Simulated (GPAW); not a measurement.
The system is Ir.

```xyz
1
Lattice="0.0000 1.9156 1.9156 1.9156 0.0000 1.9156 1.9156 1.9156 0.0000" Properties=species:S:1:pos:R:3 pbc="T T T"
Ir    0.0000    0.0000    0.0000
```

```yaml
Program: GPAW 26.7.0
Task: relaxation of cell and atoms
Functional: BLYP
Potentials_or_basis: PAW data sets generated in the run's folder for this functional
Cutoff: 600 eV
Basis: pw
k_mesh: 12 × 12 × 12
Occupations: fermi-dirac, width 0.05 eV
Spin: no spin polarisation
```

At the start: pressure 26.1 GPa; volume 14.06 Å³/atom.

Task: Where does the relaxation end?

Result: Over 4 steps the energy falls by 81.8 meV/atom and the volume is 15.13 Å³/atom (+7.6 %); space group Fm-3m (No. 225, to 0.05 Å).

Step by step:
```csv
step,energy change (eV),largest force (eV/Å),pressure (GPa),volume (Å³)
1,0.0000,0.0000,26.08,14.06
2,-0.0738,0.0000,-6.79,15.51
3,-0.0817,0.0000,-0.80,15.17
4,-0.0818,0.0000,0.03,15.13
```

Final structure:
```yaml
crystal:
  lattice:
    - [0.00000, 1.96300, 1.96300]
    - [1.96300, 0.00000, 1.96300]
    - [1.96300, 1.96300, 0.00000]
  atoms:
    - { symbol: Ir, position: [0.00000, 0.00000, 0.00000] }
```

Caveat: the real-space grid changes only in steps as the cell moves.

Timing: the BLYP cell relaxation behind this took 31 s of wall time on one thread of Intel Xeon Platinum 8488C (Sapphire Rapids). The host was shared with other jobs.
